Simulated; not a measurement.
How much do the gradients of Mg2Ge with arsenic replacing Ge depend on the method?

Cell: a supercell of Mg2Ge (antifluorite type, Fm-3m) built from an entry of the Crystallography Open Database (COD), with the ions relaxed around the defect (PBE).

Space group Fm-3m (No. 225); a = 12.7560 Å.

| site | Wyckoff | site symmetry | x | y | z |
| --- | --- | --- | --- | --- | --- |
| Mg1 | 32f | .3m | 0.1280 | 0.1280 | 0.1280 |
| Mg4 | 32f | .3m | 0.6241 | 0.3759 | 0.3759 |
| As | 4a | m-3m | 0.0000 | 0.0000 | 0.0000 |
| Ge18 | 24d | m.mm | 0.2500 | 0.2500 | 0.0000 |
| Ge24 | 4b | m-3m | 0.5000 | 0.5000 | 0.5000 |

One atom of each set is listed; the run and its k-mesh use a cell of 24 atoms with edges of 9.02, 9.02, 9.02 Å.

First run. Method: Kohn–Sham DFT, PBE, plane waves and PAW, scalar-relativistic, 420 eV cutoff, Γ-centred 3×3×3 k-points, Fermi–Dirac smearing 0.01 eV, cell charge +1.

```
site  V_zz (10²¹ V/m²)     η
 Mg1              0.83  0.00
 Mg4             -0.14  0.00
  As              0.00     –
Ge18              0.95  0.07
```

Second run. The same atoms and settings, except that the functional is r2SCAN and the cutoff is 500 eV.

**Question.** Given the first result, estimate the second.

**Answer.** 

```
site   V_zz     η  change of V_zz
 Mg1   0.90  0.00           +0.07
 Mg4  -0.14  0.00            0.00
  As   0.00     –            0.00
Ge18   0.97  0.17           +0.02
```

The largest change of V_zz is on Mg1, from 0.83 to 0.90. Other sites without a gradient aren't listed. The first run finds no gap above 0.1 eV, the second does.

The defect repeats with the cell of 24 atoms, so it feels its images: sites between two images don't show the values beside a lone defect, and zeros or small values of η there can come from the images' arrangement. A uniform background compensates the cell's charge.
For the first run: The run isn't spin-polarised, and a state with spin may lie lower. The relaxation keeps the site symmetry m-3m of the start, so the impurity can't leave its site; a distortion that would localise the partly filled state isn't explored. The defect cell has no gap above 0.1 eV on its mesh, so the values can hang on the smearing and the k-mesh.
For the second run: The relaxation keeps the site symmetry m-3m of the start, so the impurity can't leave its site; a start off the site could end lower. With a gap of 0.3 eV on this mesh, small gradients can still move by 0.1 × 10²¹ V/m² or more as the k-mesh gets denser.

Run times: of two timed runs behind this (inputs of 24 atoms), the shorter took 2.5 min of wall time and the longer 3.3 min, on one thread of Intel Xeon at 2.5 GHz (Skylake/Cascade Lake). Launch command: `dft run input.yaml --threads 1 --pin off --max-ram 3072MiB --backend cpu --events-out ev --progress --plain --runs-dir out`. The hosts were shared with other jobs. The program was a development build.
